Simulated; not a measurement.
LiH6NO6: do the settings matter for the field gradients?

Cell: a COD entry, ions relaxed with PBE at fixed cell.

```
Li H N O
1.0
     3.40090   -6.35660    0.00000
     3.40090    6.35660    0.00000
     0.00000    0.00000    5.99900
Li H N O
2 12 2 12
Direct
  0.00000 0.00000 0.00000
  0.00000 0.00000 0.50000
  0.79281 0.62985 0.25000
  0.20719 0.37015 0.75000
  0.62985 0.79281 0.75000
  0.37015 0.20719 0.25000
  0.65255 0.73391 0.25000
  0.34745 0.26609 0.75000
  0.73391 0.65255 0.75000
  0.26609 0.34745 0.25000
  0.31420 0.68580 0.12005
  0.68580 0.31420 0.62005
  0.68580 0.31420 0.87995
  0.31420 0.68580 0.37995
  0.77640 0.22360 0.25000
  0.22360 0.77640 0.75000
  0.80775 0.77339 0.25000
  0.19225 0.22661 0.75000
  0.77339 0.80775 0.75000
  0.22661 0.19225 0.25000
  0.82400 0.17600 0.06669
  0.17600 0.82400 0.56669
  0.17600 0.82400 0.93331
  0.82400 0.17600 0.43331
  0.36119 0.63881 0.25000
  0.63881 0.36119 0.75000
  0.67578 0.32422 0.25000
  0.32422 0.67578 0.75000
```

Atom numbers follow the list; atoms alike are taken as one site, whose name carries the number of the first.

Reference run. Computed with an electronic-structure code: DFT, PBE, plane waves and PAW, scalar-relativistic, 420 eV cutoff, Γ-centred 4×4×4 k-points, Fermi–Dirac smearing 0.02 eV.

Task: The input is changed as follows: `hamiltonian.xc`: pbe → r2scan; `scf.lower_state_search`: not typed → light. What happens to V_zz (10²¹ V/m²) and η?

Result: 

| site | atom | V_zz reference | η reference | V_zz changed | η changed |
| --- | --- | --- | --- | --- | --- |
| Li | 1 | 0.18 | 0.24 | 0.18 | 0.22 |
| H3 | 3 | 3.75 | 0.12 | 3.66 | 0.13 |
| H7 | 7 | 3.25 | 0.13 | 3.16 | 0.14 |
| H11 | 11 | 3.67 | 0.09 | 3.59 | 0.10 |
| N | 15 | -1.12 | 0.17 | -0.37 | 0.63 |
| O17 | 17 | -14.00 | 0.78 | -14.40 | 0.78 |
| O21 | 21 | 20.7 | 0.85 | 21.5 | 0.86 |
| O25 | 25 | -13.31 | 0.79 | -13.69 | 0.79 |
| O27 | 27 | 21.9 | 0.75 | 22.8 | 0.75 |

The largest change of V_zz is on O27, from 21.9 to 22.8. In per cent, |V_zz| changes by -3 to -2 on H, -67 on N, +3 to +4 on O (all sites that start above 0.5). Where |V_zz| stays above 0.1, η moves most on N, from 0.17 to 0.63. The cutoff that the program takes moves with it, from 420 to 500 eV. At these positions, which the reference run relaxed to, the changed run has forces up to 0.7 eV/Å, so its atoms aren't at their own equilibrium.

On the reference run: With these PAW files V_zz is typically within 2 to 3 % of all-electron values, but misses above 10 % occur on Li. The lattice is static: at room temperature water may turn and average the couplings of its hydrogen. The entry's hydrogen positions were far off; the other atoms hardly move on relaxation.

Time and hardware: of two timed runs behind this (inputs of 28 atoms), the shorter took 87 s of wall time and the longer 3.9 min, on one thread of Arm Neoverse V1. Launch command: `dft run input.yaml --threads 1 --pin off --max-ram 3072MiB --backend cpu --events-out ev --progress --plain --runs-dir out`. The hosts were shared, so the times are rough. The program was a development build.
